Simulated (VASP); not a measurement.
A run of VASP 6.6.1 is set up as follows.

The input INCAR:

```
PREC = Accurate ; ENCUT = 600
EDIFF = 1E-6 ; ISMEAR = -1
SIGMA = 0.05 ; LREAL = F
LASPH = T ; NELM = 100
ALGO = Fast ; ISIF = 3
LWAVE = F ; LCHARG = F
IBRION = 2 ; NSW = 40
EDIFFG = -0.01
```

Contents of KPOINTS:

```
regular mesh
0
Gamma
  4 4 7
```

The input POSCAR:

```
CaCl2
1.0
    6.4052384500      0.0000000000      0.0000000000
    0.0000000000      6.4052384500      0.0000000000
    0.0000000000      0.0000000000      4.1843254500
Ca Cl
2 4
Direct
    0.0000000000      0.0000000000      0.0000000000
    0.5000000000      0.5000000000      0.5000000000
    0.1967961300      0.8032038700      0.5000000000
    0.3032038700      0.3032038700      0.0000000000
    0.8032038700      0.1967961300      0.5000000000
    0.6967961300      0.6967961300      0.0000000000
```

Potentials or basis: VASP PAW LDA potentials, release 64 (Ca_sv, Cl).

Launch:

```bash
$ cat potpaw_LDA.64/Ca_sv/POTCAR potpaw_LDA.64/Cl/POTCAR > POTCAR
$ mpirun -np 1 vasp_std > vasp.out
```

**Question.** What does it give for the space group after relaxing (to 0.05 Å)?

**Answer.** P4_2/mnm (No. 136).

**Question.** Predict the band gap on the k mesh.

**Answer.** 5.08 eV, direct.

**Question.** Predict the relaxed cell.

**Answer.** a = 6.242 Å, b = 6.242 Å, c = 4.078 Å, α = 90.00°, β = 90.00°, γ = 90.00°.

Forces on the atoms (eV/Å):
```
Ca   0.000  0.000  0.000
Ca   0.000  0.000  0.000
Cl   0.002 -0.002  0.000
Cl  -0.002 -0.002  0.000
Cl  -0.002  0.002  0.000
Cl   0.002  0.002  0.000
```

Caveat: an odd mesh through Γ misses points on the zone boundary, where band edges often lie.

The LDA cell relaxation behind this (6 atoms in its input) took 14 min (wall time) on one MPI rank of Intel Xeon Platinum 8375C (Ice Lake). The host was shared, so the time is rough.
